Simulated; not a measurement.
**CaF2, one cell by several methods**

```
Ca F
1.0
     0.00000    2.75803    2.75803
     2.75803    0.00000    2.75803
     2.75803    2.75803    0.00000
Ca F
1 2
Direct
  0.00000 0.00000 0.00000
  0.75000 0.75000 0.75000
  0.25000 0.25000 0.25000
```

Atoms are numbered in the order listed.

The cell is the one relaxed in the Materials Project (mp-2741), not relaxed further here; entries there can be hypothetical.

Methods: DFT, r2SCAN, PAW with the program's default frozen-core files, scalar-relativistic; DFT, r2SCAN, all-electron LAPW, scalar-relativistic.

For PAW: a Γ-centred 9×9×9 k mesh, Fermi–Dirac smearing of 0.03 eV, cutoff 500 eV, no spin polarisation; the PAW files were made with PBE, and the program remakes their frozen cores for this functional. LAPW targets a basis error of 0.5 meV/atom. The runs share mesh, smearing and spin set-up. Plane-wave (PAW) pressures include the program's estimate of the Pulay term.

Stress and pressure are positive in compression.

Levels count from the top of the valence band.

PAW results:

```csv
quantity,PAW
pressure (GPa),-3.43
band gap (eV),7.783
highest filled level at U (eV),-0.091
lowest empty level at U (eV),8.927
highest filled level at Γ (eV),-0.253
lowest empty level at Γ (eV),7.783
highest filled level at X (eV),0.000
lowest empty level at X (eV),8.667
```

Q: What does full-potential LAPW give for the same quantities?

A: 
```csv
quantity,LAPW
pressure (GPa),-3.46
band gap (eV),7.781
highest filled level at U (eV),-0.090
lowest empty level at U (eV),8.928
highest filled level at Γ (eV),-0.254
lowest empty level at Γ (eV),7.781
highest filled level at X (eV),0.000
lowest empty level at X (eV),8.667
```

Timing: of two timed runs behind this (inputs of 3 atoms), the shorter needed 14 s of wall time and the longer 16 s, on one thread (processor not recorded). The program was a development build.
